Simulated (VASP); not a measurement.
The system is In2Au.

```
CELL_PARAMETERS angstrom
0.00000 3.25100 3.25100
3.25100 0.00000 3.25100
3.25100 3.25100 0.00000
ATOMIC_POSITIONS crystal
Au 0.00000 0.00000 0.00000
In 0.75000 0.75000 0.75000
In 0.25000 0.25000 0.25000
```

```yaml
Program: VASP 6.6.1
Task: relaxation of cell and atoms
Functional: BLYP
Dispersion: D3
Potentials_or_basis: VASP PAW PBE potentials, release 64 (Au, In_d)
Cutoff: 600 eV
k_mesh: 7 × 7 × 7
Occupations: fermi-dirac, width 0.05 eV
Spin: no spin polarisation
```

At the start: pressure 6.6 GPa; volume 22.91 Å³/atom.

Question: How do energy, volume and symmetry change on relaxing?

Answer: Over 3 steps the energy falls by 47.6 meV/atom and the volume is 25.44 Å³/atom (+11.1 %); space group Fm-3m (No. 225, to 0.05 Å).

Step by step:
```tsv
step	energy change (eV)	largest force (eV/Å)	pressure (GPa)	volume (Å³)
1	0.0000	0.0000	6.61	68.72
2	-0.1336	0.0000	-1.29	78.56
3	-0.1429	0.0000	0.00	76.32
```

Final structure:
```yaml
crystal:
  lattice:
    - [0.00000, 3.36675, 3.36675]
    - [3.36675, 0.00000, 3.36675]
    - [3.36675, 3.36675, 0.00000]
  atoms:
    - { symbol: Au, position: [0.00000, 0.00000, 0.00000] }
    - { symbol: In, position: [0.75000, 0.75000, 0.75000] }
    - { symbol: In, position: [0.25000, 0.25000, 0.25000] }
```

Caveat: the PAW data sets were made with another functional, which shifts forces and pressure a little; the volume moved by +11 % from the deposited cell, more than functionals usually miss; pairwise dispersion overbinds metals, which lowers pressure and volume.

The BLYP+D3 cell relaxation behind this (3 atoms in its input) needed 2.2 min (wall time) on one MPI rank of Intel Xeon Platinum 8488C (Sapphire Rapids). Command: `mpirun -np 1 vasp_std > vasp.out`. The host was shared, so the time is rough.
